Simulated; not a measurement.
**HgTe: the effect of functional**

Crystal: HgTe.

```
Hg Te
1.0
     0.00000    3.20106    3.20106
     3.20106    0.00000    3.20106
     3.20106    3.20106    0.00000
Hg Te
1 1
Direct
  0.00000 0.00000 0.00000
  0.50000 0.50000 0.50000
```

Measurements of this composition are mostly on another form, of space group No. 216.

The cell isn't the ideal one: volume scaled by 1.02.

Alike in all runs:

* Program: an electronic-structure code
* Task: single point
* Potentials or basis: all-electron LAPW, scalar-relativistic
* Cutoff: 184 eV (chosen from the basis error)
* Basis error allowed: 0.001 eV/atom
* k mesh: 7 × 7 × 7
* Occupations: fermi-dirac, width 0.05 eV
* Spin: no spin polarisation

One run gave: pressure -6.8 GPa. Which functional did it use?
A. r2SCAN
B. PBEsol
C. LDA

B.

| functional | pressure (GPa) |
| --- | --- |
| LDA | -8.1 |
| PBEsol | -6.8 |
| r2SCAN | -5.4 |

Wall times with 2 atoms in the input: LDA single point, 5.6 s; PBEsol single point, 6.4 s; r2SCAN single point, 9.6 s. They ran on one thread of AMD EPYC 7R43 (Zen 3). This isn't a like-for-like benchmark. The hosts were shared with other jobs. The program was a development build.
